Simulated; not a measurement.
**Calculated ⁸⁵Rb nuclear quadrupole resonance for Rb3HSe2O8**

Cell: an entry of the Crystallography Open Database (COD), atoms as given.

Space group C2/c (No. 15); a = 15.3206, b = 6.0490, c = 10.4019 Å, β = 102.83°.

```csv
site,Wyckoff,site symmetry,x,y,z
Rb1,4e,2,0.5000,0.7448,0.7500
Rb3,8f,1,0.6949,0.7641,0.1517
H,4a,-1,0.0000,0.0000,0.5000
Se,8f,1,0.6166,0.2718,0.9620
O13,8f,1,0.1568,0.9839,0.8984
O17,8f,1,0.5052,0.3217,0.9397
O21,8f,1,0.6549,0.2573,0.1207
O25,8f,1,0.6296,0.0427,0.8878
```

One atom of each set is listed; the run and its k-mesh use a cell of 28 atoms with edges of 8.24, 8.24, 10.40 Å.

All values are calculated (DFT, PBE, plane waves and PAW, scalar-relativistic, 420 eV cutoff, Γ-centred 4×4×2 k-points, Fermi–Dirac smearing 0.02 eV), not measured.

⁸⁵Rb: I = 5/2, Q = 276.0 mb (year-2017 value). Static lattice, zero field.

**Question.** Predict the zero-field ⁸⁵Rb lines of each site.

**Answer.** For I = 5/2 and η = 0 the lines are 3|C_Q|/20 and twice that; η pulls their ratio below 2.

| site | atoms | V_zz (10²¹ V/m²) | C_Q (MHz) | η | line frequencies (MHz) |
| --- | --- | --- | --- | --- | --- |
| Rb1 | 2 | -4.21 | -28.1 | 0.19 | 4.38, 8.37 |
| Rb3 | 4 | 1.67 | 11.1 | 0.30 | 1.82, 3.28 |

**Question.** And for 87Rb (I = 3/2, Q = 133.5 mb) on Rb1?

**Answer.** C_Q scales with Q to -13.6 MHz, with lines at 6.84 MHz.

The calculated pressure of 5 GPa (PBE) comes partly from the unrelaxed atoms: it is 2.4 GPa once they are relaxed in the same cell. The largest force is 1.3 eV/Å, so the atoms aren't at the calculated equilibrium and relaxing them would move these values. Without spin–orbit coupling (the program notes it for Rb) the gradients can shift by some per cent, and by up to a factor of two, as the program warns.

Time and hardware: of two timed runs behind this (inputs of 28 atoms), the shorter took 96 s of wall time and the longer 4.8 min, on one thread of Arm Neoverse V2. Launch command: `dft run input.yaml --threads 1 --pin off --max-ram 3072MiB --backend cpu --events-out ev --progress --plain --runs-dir out`. The hosts were shared, and the program was a development build.
